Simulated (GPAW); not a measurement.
The system is CaCl2 (Hydrophilite).

```
Ca Cl
1.0
     6.24000    0.00000    0.00000
     0.00000    6.43000    0.00000
     0.00000    0.00000    4.20000
Ca Cl
2 4
Direct
  0.50000 0.50000 0.50000
  0.00000 0.00000 0.00000
  0.22500 0.82500 0.50000
  0.77500 0.17500 0.50000
  0.72500 0.67500 0.00000
  0.27500 0.32500 0.00000
```

* Program: GPAW 26.7.0
* Task: single point
* Functional: PBE
* Potentials or basis: GPAW PAW data sets (gpaw-data 1.2.1)
* Cutoff: 600 eV
* Basis: pw
* k mesh: 5 × 4 × 6
* Occupations: fermi-dirac, width 0.05 eV
* Spin: no spin polarisation

On this cell: pressure 0.9 GPa; largest force 0.167 eV/Å; band gap on the k mesh 5.39 eV, direct.

The same run follows on a disturbed copy (atoms moved at random, drawn with an rms of 0.05 Å):

```
Ca Cl
1.0
     6.24000    0.00000    0.00000
     0.00000    6.43000    0.00000
     0.00000    0.00000    4.20000
Ca Cl
2 4
Direct
  0.48963 0.50072 0.50272
  0.00363 0.00613 0.99132
  0.22499 0.81774 0.49960
  0.77033 0.17448 0.49852
  0.73272 0.67331 0.00439
  0.27552 0.33115 0.00951
```

**Question.** What does the disturbed cell give?

**Answer.** The energy moves by +7.9 meV/atom; pressure 0.9 GPa; largest force 0.555 eV/Å; band gap on the k mesh 5.30 eV, direct.

Forces on the atoms (eV/Å):
```
Ca   0.548  0.005  0.087
Ca  -0.193 -0.167  0.109
Cl  -0.291  0.451 -0.041
Cl   0.170 -0.131 -0.033
Cl  -0.209 -0.132 -0.022
Cl  -0.026 -0.026 -0.101
```

Stress tensor (GPa, compression positive):
```
 0.96 -0.18  0.09
-0.18  1.47  0.08
 0.09  0.08  0.27
```

Caveats: an odd mesh through Γ misses points on the zone boundary, where band edges often lie.

Time and hardware: of two timed runs behind this (PBE single point; inputs of 6 atoms), the shorter took 2.5 min of wall time and the longer 3.8 min, on one thread of Arm Neoverse V2. The hosts were shared, so the times are rough.
